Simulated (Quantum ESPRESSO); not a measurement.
## HgS under changes of volume

One of the cells (25.047 Å³/atom); the others are scaled copies at fixed shape and fractional positions:

```xyz
2
Lattice="0.0000 2.9259 2.9259 2.9259 0.0000 2.9259 2.9259 2.9259 0.0000" Properties=species:S:1:pos:R:3 pbc="T T T"
Hg    0.0000    0.0000    0.0000
S     4.3888    4.3888    4.3888
```

Measurements of this composition are mostly on another form, of space group No. 152.

| Property | Result |
| --- | --- |
| Program | Quantum ESPRESSO 7.5 |
| Functional | PBE |
| Potentials or basis | SG15 PBE 1.2 |
| Cutoff | 898 eV |
| Density cutoff | 3592 eV |
| k mesh | 8 × 8 × 8 |
| Occupations | fermi-dirac, width 0.05 eV |
| Spin | no spin polarisation |

| volume (Å³/atom) | energy over the lowest point (meV/atom) | pressure (GPa) |
| --- | --- | --- |
| 23.544 | ? | ? |
| 24.045 | 58.80 | 7.4 |
| 24.546 | 38.14 | 5.8 |
| 25.047 | 22.42 | 4.3 |
| 25.548 | 11.13 | 2.9 |
| 26.049 | 3.79 | 1.7 |
| 26.550 | 0.00 | 0.7 |

What does the run at 23.544 Å³/atom give?

Energy over the lowest point 84.98 meV/atom; pressure 9.3 GPa.

Worked out: A Birch-Murnaghan fit of order 3 (a polynomial in V^(-2/3)) to the other rows has its minimum at 26.90 Å³/atom, just outside them, with B0 = V·E''(V) = 50 GPa and B' = 4.9. It gives 84.99 meV/atom at 23.544 Å³/atom, against the run's 84.98, and -dE/dV = 9.3 GPa, against 9.3.

Energies are extrapolated to zero smearing.

Run times: 7 timed runs behind this (PBE single point; inputs of 2 atoms) needed 32 to 47 s of wall time each (median 45 s), on one thread of Arm Neoverse V1. Launch command: `OMP_NUM_THREADS=1 pw.x -in pw.in > pw.out`. The hosts were shared with other jobs.
